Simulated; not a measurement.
# YN under changes of volume

One of the cells (14.500 Å³/atom); the others are scaled copies at fixed shape and fractional positions:

```
CELL_PARAMETERS angstrom
0.00000 2.43850 2.43850
2.43850 0.00000 2.43850
2.43850 2.43850 0.00000
ATOMIC_POSITIONS crystal
Y 0.00000 0.00000 0.00000
N 0.50000 0.50000 0.50000
```

| Quantity | Value |
| --- | --- |
| Program | unnamed code |
| Functional | r2SCAN |
| Potentials or basis | all-electron LAPW, scalar-relativistic |
| Cutoff | 246 eV (chosen from the basis error) |
| Basis error allowed | 0.001 eV/atom |
| k mesh | 9 × 9 × 9 |
| Occupations | fermi-dirac, width 0.05 eV |
| Spin | no spin polarisation |

```csv
volume (Å³/atom),energy over the lowest point (meV/atom),pressure (GPa),gap on the mesh (eV)
13.630,43.67,14.5,0.51
13.920,21.64,9.9,0.55
14.210,7.51,5.8,0.59
14.500,0.53,2.0,0.62
14.790,0.00,-1.4,0.65
15.080,?,?,?
15.370,15.81,-7.2,0.71
```

Problem. What does the run at 15.080 Å³/atom give?

Solution. Energy over the lowest point 5.27 meV/atom; pressure -4.4 GPa; gap on the mesh 0.68 eV.

Worked out: A Birch-Murnaghan fit of order 3 (a polynomial in V^(-2/3)) to the other rows has its minimum at 14.67 Å³/atom with B0 = V·E''(V) = 169 GPa and B' = 4.2. It gives 5.28 meV/atom at 15.080 Å³/atom, against the run's 5.27, and -dE/dV = -4.4 GPa, against -4.4. A straight line through the other rows of the gap, of slope 1.65 eV per unit of ln V, gives 0.68 eV, against the run's 0.68.

Energies are extrapolated to zero smearing.

Caveats: an odd mesh through Γ misses points on the zone boundary, where band edges often lie. Spin-orbit coupling on Y is left out.

Cost: 7 timed runs behind this (r2SCAN single point; inputs of 2 atoms) took 8.9 to 9.9 s of wall time each (median 9.4 s), on one thread of AMD EPYC 7R43 (Zen 3). Launch command: `dft run input.yaml --threads 1 --pin off --max-ram 3072MiB --backend cpu --events-out ev --progress --plain --runs-dir out`. The hosts were shared with other jobs. The program was a development build.
